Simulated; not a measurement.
Two inputs for Rb3VS4

Cell: an entry of the Crystallography Open Database (COD), taken as it stands.

```cif
data_Rb3VS4
_symmetry_space_group_name_H-M 'Pnma'
_symmetry_Int_Tables_number 62
_cell_length_a 9.3960
_cell_length_b 10.8892
_cell_length_c 9.3639
_cell_angle_alpha 90.000
_cell_angle_beta 90.000
_cell_angle_gamma 90.000
loop_
_atom_site_label
_atom_site_type_symbol
_atom_site_symmetry_multiplicity
_atom_site_Wyckoff_symbol
_atom_site_fract_x
_atom_site_fract_y
_atom_site_fract_z
Rb1 Rb 8 d 0.9535 0.4577 0.2076
Rb9 Rb 4 c 0.8528 0.7500 0.4104
V V 4 c 0.2198 0.2500 0.0171
S17 S 4 c 0.2054 0.2500 0.2460
S21 S 4 c 0.9932 0.7500 0.0715
S25 S 8 d 0.6705 0.5865 0.0498
```

One atom of each set is listed.

Reference run. Method: Kohn–Sham DFT, PBE, plane waves and PAW, scalar-relativistic, 420 eV cutoff, Γ-centred 3×3×3 k-points, Fermi–Dirac smearing 0.02 eV.

Task: The input is changed as follows: `scf.n_extra_bands`: not typed → 4; `basis.ecutwfc`: not typed → 22.0 Ry; `scf.convergence.dr2_threshold`: not typed → 1e-09. What happens to V_zz (10²¹ V/m²) and η?

Result: 

| site | V_zz reference | η reference | V_zz changed | η changed |
| --- | --- | --- | --- | --- |
| Rb1 | 2.79 | 0.55 | 2.79 | 0.54 |
| Rb9 | 4.41 | 0.40 | 4.41 | 0.40 |
| V | -0.65 | 0.22 | -0.61 | 0.18 |
| S17 | 1.46 | 0.56 | 1.53 | 0.53 |
| S21 | 1.11 | 0.37 | 1.17 | 0.35 |
| S25 | 0.73 | 0.30 | 0.79 | 0.27 |

The largest change of V_zz is on S17, from 1.46 to 1.53. In per cent, |V_zz| changes by 0 on Rb, -6 on V, +5 to +9 on S (all sites that start above 0.5). SCF iterations: 8 and 12. New warnings: cutoff below recommended. In the changed run the cutoff of 299 eV lies below the one recommended for these PAW files, so its values aren't converged ones.

On the reference run: Without spin–orbit coupling (the program notes it for Rb) the gradients can shift by some per cent, and by up to a factor of two, as the program warns.

Time and hardware: of two timed runs behind this (inputs of 32 atoms), the shorter needed 94 s of wall time and the longer 2.5 min, on one thread of Arm Neoverse V1. Launch command: `dft run input.yaml --threads 1 --pin off --max-ram 3072MiB --backend cpu --events-out ev --progress --plain --runs-dir out`. The hosts were shared, and the program was a development build.
